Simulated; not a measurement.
**Au₂S: checking dH/dP = V**

Computed with DFT PBEsol, scalar-relativistic, plane waves, PAW. Run with 420 eV cutoff, 6×6×6 k-mesh, Gaussian smearing of 0.02 eV, no spin polarisation.

The relaxed crystal:

```
CELL_PARAMETERS angstrom
5.23679 0.00000 0.00000
0.00000 5.23679 0.00000
0.00000 0.00000 5.23679
ATOMIC_POSITIONS crystal
S 0.00000 0.00000 0.00000
S 0.50000 0.50000 0.50000
Au 0.25000 0.25000 0.25000
Au 0.25000 0.75000 0.75000
Au 0.75000 0.75000 0.25000
Au 0.75000 0.25000 0.75000
```

Cell and atoms were relaxed at each target pressure within the start's symmetry (Pn-3m), at zero temperature; other phases can be more stable under pressure. H = E + PV with P the target; E is the free energy at the smearing used, whose derivative the pressure is, per atom and counted from zero pressure.

Spin-orbit coupling is left out, which matters for the bands and energies of heavy elements.

```csv
P (GPa),V (Å³/atom),E − E0 (meV),H − H0 (meV)
0,23.936,0.0,0.0
2,23.386,3.3,295.3
5,22.697,18.2,726.5
10,21.753,61.7,1419.4
20,20.365,189.0,2731.2
40,18.548,519.7,5150.6
```

Task: Thermodynamics gives dH/dP = V along a relaxed path. Integrate V over P by the trapezoid rule and compare with the computed enthalpies.

Result: With 1 eV/Å³ = 160.22 GPa, each step adds the mean volume times ΔP / 160.22:
| P (GPa) | ∫V dP (meV) | H − H0 (meV) | difference (meV) |
| --- | --- | --- | --- |
| 2 | 295.4 | 295.3 | 0.1 |
| 5 | 726.8 | 726.5 | 0.3 |
| 10 | 1420.4 | 1419.4 | 1.0 |
| 20 | 2734.8 | 2731.2 | 3.6 |
| 40 | 5163.6 | 5150.6 | 13.0 |

V(P) curves upward, so the trapezoid rule runs high; integrating a smooth curve through the same points (P as a polynomial of degree 4 in ln V) puts that excess at about 12.6 meV at 40 GPa, against the 13.0 meV found.

Task: At 40 GPa, how much of the enthalpy change is stored energy and how much is the PV term?

Result: E rises by 520 meV/atom and PV is 40 × 18.548 / 160.22 = 4631 meV/atom, so PV makes 90 % of ΔH. So between rival structures at high pressure a small difference in volume can outweigh the difference in energy: 1 % of this volume is worth 46.3 meV/atom at this pressure.

Task: What bulk modulus do the lowest pressures give?

Result: From the pressures that the runs reached, -1.95 GPa (24.549 Å³) and 2.01 GPa (23.386 Å³), B = −ΔP/Δln V = 3.96 / 0.0485 = 81 GPa, a mean over that range.

Task: The gap is 2.026 eV at -1.95 GPa and 1.804 eV at 2.01 GPa. What pressure coefficient and volume deformation potential follow?

Result: dE_g/dP = -56.3 meV/GPa, and a_V = dE_g/d ln V = −B dE_g/dP = 4.59 eV. A gap that closes or barely moves under pressure is usual where the conduction edge lies away from the zone centre, has d character, or where the bands broaden faster than they shift. If the edges move to other points of the zone within the range, this is a mean of two slopes. Gaps are Kohn–Sham gaps over the whole zone.

Timing: 13 of the runs behind this (inputs of 6 atoms) took 14 to 24 s of wall time each (median 20 s), on one thread of Arm Neoverse V2. For example: PBEsol cell relaxation, 24 s. Launch command: `dft run input.yaml --threads 1 --pin off --max-ram 2560MiB --backend cpu --events-out ev --progress --plain --runs-dir out`. The hosts were shared, so the times are rough. The program was a development build.
